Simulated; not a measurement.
Relaxing In₁₈P₁₉

All numbers below come from DFT PBE, scalar-relativistic, plane waves, PAW. Settings: 420 eV cutoff, 2×2×2 k-mesh, shifted by half a step, Gaussian smearing of 0.01 eV, no spin polarisation.

What was changed: P interstitial, charge +1, atoms relaxed at the host's cell.

In a supercell of 37 atoms the defect feels its periodic images.

Spin polarisation was left out.

Command:

```bash
dft run input.yaml --threads 4 --pin off --max-ram 10240MiB --backend cpu --events-out ev --progress --plain --runs-dir out
```

Input:

```yaml
crystal:
  lattice:
    - [6.3094134886, -3.6427415761, 6.9050500627]
    - [0.0, 7.2854831521, 6.9050500627]
    - [-6.3094134886, -3.6427415761, 6.9050500627]
  atoms:
    - { symbol: In, position: [0.610828361, 0.2778042602, 0.6116666842] }
    - { symbol: In, position: [0.2773857271, 0.6112312438, 0.611517775] }
    - { symbol: In, position: [0.9369184689, 0.2882713365, 0.2891075781] }
    - { symbol: In, position: [0.2883448093, 0.2885158123, 0.9377183379] }
    - { symbol: In, position: [0.6106178025, 0.6111978138, 0.2786202303] }
    - { symbol: In, position: [0.9431647808, 0.943347395, 0.6018414828] }
    - { symbol: In, position: [0.2879195778, 0.9376033816, 0.2890215699] }
    - { symbol: In, position: [0.9426922477, 0.6022579665, 0.9437026843] }
    - { symbol: In, position: [0.6022100757, 0.9430149703, 0.9436405691] }
    - { symbol: In, position: [0.220309172, 0.2207324515, 0.5574970954] }
    - { symbol: In, position: [0.8891442954, 0.5575056486, 0.5580665686] }
    - { symbol: In, position: [0.5563976467, 0.2206285483, 0.2212499453] }
    - { symbol: In, position: [0.8843004113, 0.2118587198, 0.8860674334] }
    - { symbol: In, position: [0.2200283753, 0.5569973964, 0.2212871024] }
    - { symbol: In, position: [0.5570894671, 0.8896350671, 0.5581333223] }
    - { symbol: In, position: [0.8805928353, 0.8857702234, 0.2176794251] }
    - { symbol: In, position: [0.5569364831, 0.5573661632, 0.8900352715] }
    - { symbol: In, position: [0.2140910296, 0.883193449, 0.8839711291] }
    - { symbol: P, position: [0.7341928215, 0.4049164956, 0.7351471558] }
    - { symbol: P, position: [0.4045587289, 0.7345248961, 0.7350410951] }
    - { symbol: P, position: [0.0706311908, 0.4061723742, 0.4067894267] }
    - { symbol: P, position: [0.4056164901, 0.4062026081, 0.0718496545] }
    - { symbol: P, position: [0.7341720242, 0.7346901743, 0.4054947142] }
    - { symbol: P, position: [0.0658071679, 0.0652588334, 0.7296133623] }
    - { symbol: P, position: [0.4057955152, 0.0711482467, 0.4068147223] }
    - { symbol: P, position: [0.0657220566, 0.7299669637, 0.0673870453] }
    - { symbol: P, position: [0.7286747665, 0.0701402907, 0.0670769801] }
    - { symbol: P, position: [0.3480087968, 0.3484286753, 0.6756379099] }
    - { symbol: P, position: [0.0139854521, 0.6808780057, 0.6814658692] }
    - { symbol: P, position: [0.6747563566, 0.3483888754, 0.3486750951] }
    - { symbol: P, position: [0.0216897492, 0.3215656504, 0.0234821277] }
    - { symbol: P, position: [0.3478468141, 0.6754486782, 0.3485861987] }
    - { symbol: P, position: [0.6806121436, 0.0143704983, 0.6814301727] }
    - { symbol: P, position: [0.0172701497, 0.0203369232, 0.3218636285] }
    - { symbol: P, position: [0.6803014228, 0.6807076861, 0.0150846808] }
    - { symbol: P, position: [0.3218625682, 0.0206488748, 0.0187509861] }
    - { symbol: P, position: [0.0824265757, 0.0816905843, 0.0812741583] }
  host:
    lattice:
      - [4.2062756591, 0.0, 0.0]
      - [-2.1031378295, 3.6427415761, 0.0]
      - [0.0, 0.0, 6.9050500627]
    atoms:
      - { symbol: In, position: [0.6666666667, 0.3333333333, 0.5001684392] }
      - { symbol: In, position: [0.3333333333, 0.6666666667, 0.0001684392] }
      - { symbol: P, position: [0.6666666667, 0.3333333333, 0.8748325608] }
      - { symbol: P, position: [0.3333333333, 0.6666666667, 0.3748325608] }
total_charge: 1
basis:
  ecutwfc: 420
  xc_grid: 2
kpoints:
  mp_grid: { grid: [2, 2, 2], shift: [0.5, 0.5, 0.5] }
hamiltonian:
  xc: pbe
scf:
  occupations: { method: gaussian, width: 0.01 }
output:
  forces: true
  stress: false
  eigenvalues: true
  charged_corrections:
    defect_position: [0.05952381, 0.05952381, 0.05952381]
    epsilon: [[13.8952, 0.0, 0.0], [0.0, 13.8952, 0.0], [0.0, 0.0, 14.9082]]
  write_density: true
  write_potential: true
  elf: true
  volumetric_format: npy
relax:
  adjacent_minimum: "off"
  f_tol: 0.025
  max_steps: 45
```

F is the free energy.

Steps:

| step | F − F(1) (eV) | largest force component (eV/Å) |
| --- | --- | --- |
| 1 | 0.0000 | 0.504 |
| 2 | -0.0409 | 0.264 |
| 3 | -0.0694 | 0.051 |
| 4 | -0.0709 | 0.014 |

Relaxed structure:

```cif
data_structure
_symmetry_space_group_name_H-M 'P 1'
_symmetry_Int_Tables_number 1
_cell_length_a 10.0378
_cell_length_b 10.0378
_cell_length_c 10.0378
_cell_angle_alpha 77.888
_cell_angle_beta 77.888
_cell_angle_gamma 77.888
_cell_volume 952.22
loop_
_atom_site_label
_atom_site_type_symbol
_atom_site_fract_x
_atom_site_fract_y
_atom_site_fract_z
_atom_site_occupancy
In1 In 0.61028 0.27845 0.61136 1
In2 In 0.27791 0.61078 0.61133 1
In3 In 0.93600 0.28932 0.28981 1
In4 In 0.28877 0.28935 0.93709 1
In5 In 0.61020 0.61076 0.27906 1
In6 In 0.94164 0.94216 0.60834 1
In7 In 0.28871 0.93660 0.28976 1
In8 In 0.94162 0.60801 0.94268 1
In9 In 0.60742 0.94214 0.94266 1
In10 In 0.21998 0.22052 0.55695 1
In11 In 0.88818 0.55661 0.55723 1
In12 In 0.55587 0.22050 0.22105 1
In13 In 0.88161 0.21797 0.88267 1
In14 In 0.22000 0.55635 0.22106 1
In15 In 0.55606 0.88875 0.55715 1
In16 In 0.88153 0.88203 0.21869 1
In17 In 0.55619 0.55666 0.88924 1
In18 In 0.21757 0.88206 0.88258 1
P1 P 0.73348 0.40502 0.73456 1
P2 P 0.40459 0.73392 0.73449 1
P3 P 0.07064 0.40582 0.40640 1
P4 P 0.40536 0.40586 0.07169 1
P5 P 0.73339 0.73391 0.40569 1
P6 P 0.06660 0.06708 0.73173 1
P7 P 0.40524 0.07120 0.40634 1
P8 P 0.06661 0.73126 0.06770 1
P9 P 0.73071 0.06707 0.06770 1
P10 P 0.34745 0.34796 0.67553 1
P11 P 0.01403 0.67969 0.68021 1
P12 P 0.67443 0.34795 0.34852 1
P13 P 0.01938 0.32503 0.02043 1
P14 P 0.34738 0.67503 0.34849 1
P15 P 0.67914 0.01455 0.68018 1
P16 P 0.01933 0.01993 0.32547 1
P17 P 0.67914 0.67967 0.01517 1
P18 P 0.32448 0.01994 0.02036 1
P19 P 0.08199 0.08253 0.08292 1
```

The run converged. Time: 3.3 min on 4 threads of Arm Neoverse V1, on a shared host, peak memory 3.5 GiB.